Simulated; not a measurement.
# SrHg: strain energy, fitted

SrHg, Pm-3m, a = 4.016 Å. The structure is a Materials Project entry; whether it is the stable form wasn't checked. The program: PBE, PAW, 420 eV, Γ-centred 10×10×10 mesh on 2 atoms, Gaussian smearing 0.10 eV; no spin polarisation. Series: strain along c alone, the other axes held, atoms fixed by symmetry; x is the strain in per cent. y is the free energy over the unstrained cell, V0 = 32.389 Å³/atom.

| x (%) | y (meV/atom) |
| --- | --- |
| -4.5 | ? |
| -3.0 | 5.05 |
| -1.5 | 1.28 |
| 0.0 | 0.00 |
| 1.5 | 1.14 |
| 3.0 | 4.57 |
| 4.5 | 10.06 |

Problem. Fit y = c2 x² + c3 x³ to the other rows, turn c2 into a modulus, and predict the missing energy.

Solution. Least squares on the rows shown. y = 0.5354 x² − 0.008660 x³. In eV per unit strain² c2 is 5.354; this is C33 with relaxed ions (E = ½ C33 V0 ε²): 2 × 5.354 × 160.2 / (32.389) = 53 GPa. The unstrained cell keeps some stress along the strain, worth a slope of -0.04 meV/atom per %, which the form leaves out. At x = -4.5 the fit asked for gives 11.63 meV/atom. The run gave 11.53 meV/atom, so the fit is 0.10 meV/atom too high, a small miss on the scale of the series.

Spin–orbit coupling is left out, which can shift energies with elements as heavy as these.

Run times: 7 of the runs behind this (PBE single point; inputs of 2 atoms) needed 2.8 to 3.1 s of wall time each (median 3 s), on one thread (processor not recorded). Launch command of the longest: `dft run input.yaml --threads 1 --pin off --max-ram 1331MiB --backend cpu --events-out ev --progress --plain --runs-dir out`. The program was a development build.
